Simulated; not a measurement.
**Ti3Nb under changes of volume**

One of the cells (17.565 Å³/atom); the others are scaled copies at fixed shape and fractional positions:

```
Nb Ti
1.0
    -1.97757    1.97757    4.49151
     1.97757   -1.97757    4.49151
     1.97757    1.97757   -4.49151
Nb Ti
1 3
Direct
  0.00000 0.00000 0.00000
  0.50000 0.50000 0.00000
  0.25000 0.75000 0.50000
  0.75000 0.25000 0.50000
```

The cell comes from a database or a generator and needn't be the stable form of this composition.

| Item | Value |
| --- | --- |
| Program | unnamed code |
| Functional | PBEsol |
| Potentials or basis | all-electron LAPW, scalar-relativistic |
| Cutoff | 234 eV (chosen from the basis error) |
| Basis error allowed | 0.001 eV/atom |
| k mesh | 9 × 9 × 9 |
| Occupations | fermi-dirac, width 0.05 eV |
| Spin | no spin polarisation |

```csv
volume (Å³/atom),energy over the lowest point (meV/atom),pressure (GPa)
16.511,2.78,2.8
16.863,0.00,-0.1
17.214,3.20,-2.7
17.565,11.86,-5.0
17.917,?,?
18.268,43.62,-9.2
18.619,65.86,-10.9
```

Task: What does the run at 17.917 Å³/atom give?

Result: Energy over the lowest point 25.48 meV/atom; pressure -7.2 GPa.

Worked out: A Birch-Murnaghan fit of order 3 (a polynomial in V^(-2/3)) to the other rows has its minimum at 16.84 Å³/atom with B0 = V·E''(V) = 131 GPa and B' = 3.5 at fixed shape and positions, which overstates the stiffness. It gives 25.50 meV/atom at 17.917 Å³/atom, against the run's 25.48, and -dE/dV = -7.3 GPa, against -7.2.

Energies are extrapolated to zero smearing.

Time and hardware: 7 timed runs behind this (PBEsol single point; inputs of 4 atoms) took 31 to 33 s of wall time each (median 33 s), on 2 threads of Arm Neoverse V1. Launch command: `dft run input.yaml --threads 2 --pin off --max-ram 8192MiB --backend cpu --events-out ev --progress --plain --runs-dir out`. The hosts were shared, and the program was a development build.
